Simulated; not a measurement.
Crystal: CuO (Tenorite).

```
CELL_PARAMETERS angstrom
2.34185 -1.71130 0.00000
2.34185 1.71130 0.00000
-0.85003 0.00000 5.05787
ATOMIC_POSITIONS crystal
Cu 0.50000 0.00000 0.50000
Cu 0.00000 0.50000 0.00000
O 0.41840 0.58160 0.75000
O 0.58160 0.41840 0.25000
```

* Program: an electronic-structure code
* Task: relaxation of cell and atoms
* Functional: r2SCAN
* Potentials or basis: built-in PAW
* Cutoff: 500 eV (not typed: the program's choice for these potentials)
* k mesh: 10 × 10 × 5
* Occupations: fermi-dirac, width 0.05 eV
* Spin: no spin polarisation
* Hubbard terms: Cu d U = 3 eV

At the start: volume 10.13 Å³/atom.

Problem. Where does the relaxation end?

Solution. It ends after 16 steps and the volume is 10.82 Å³/atom (+6.7 %); space group P4_2/mmc (No. 131, to 0.05 Å).

Step by step:
| step | energy change (eV) | largest force (eV/Å) | volume (Å³) |
| --- | --- | --- | --- |
| 1 | 0.0000 | 0.2118 | 40.54 |
| 2 | -0.0088 | 0.1798 | 40.82 |
| 3 | -0.0262 | 0.1401 | 41.09 |
| 4 | -0.0389 | 0.1129 | 42.86 |
| 5 | -0.0488 | 0.0704 | 42.92 |
| 6 | -0.0547 | 0.0011 | 42.97 |
| 7 | -0.0550 | 0.0010 | 43.00 |
| 8 | -0.0551 | 0.0009 | 43.02 |
| 9 | -0.0551 | 0.0004 | 43.04 |
| 10 | -0.0629 | 0.0001 | 43.04 |
| 11 | -0.0625 | 0.0008 | 43.65 |
| 12 | -0.0645 | 0.0608 | 43.26 |
| 13 | -0.0659 | 0.0013 | 43.26 |
| 14 | -0.0659 | 0.0007 | 43.26 |
| 15 | -0.0659 | 0.0012 | 43.27 |
| 16 | -0.0663 | 0.0012 | 43.27 |

Final structure:
```
Cu O
1.0
     2.05430   -2.04333    0.15850
     2.05430    2.04333    0.15850
    -0.40333    0.00000    5.12271
Cu O
2 2
Cartesian
  0.8255 -1.0217 2.6406
  1.0271 1.0217 0.0793
  1.7518 0.0021 4.0005
  1.9535 -0.0021 1.4392
```

Caveat: the plane-wave basis is chosen anew once the cell has moved, so the energies of steps on either side of that aren't comparable; the run has no spin polarisation; U without spin polarisation on a metal has little footing; the PAW data sets come from PBE, with cores solved anew for the run's functional, which leaves a small shift of forces and pressure.

Timing: the r2SCAN+U cell relaxation behind this (4 atoms in its input) needed 3.4 min of wall time on 2 threads of Arm Neoverse V2, with a peak memory of 0.7 GiB. Launch command: `dft run input.yaml --threads 2 --pin off --max-ram 5632MiB --backend cpu --events-out ev --progress --plain --runs-dir out`. The host was shared, and the program was a development build.
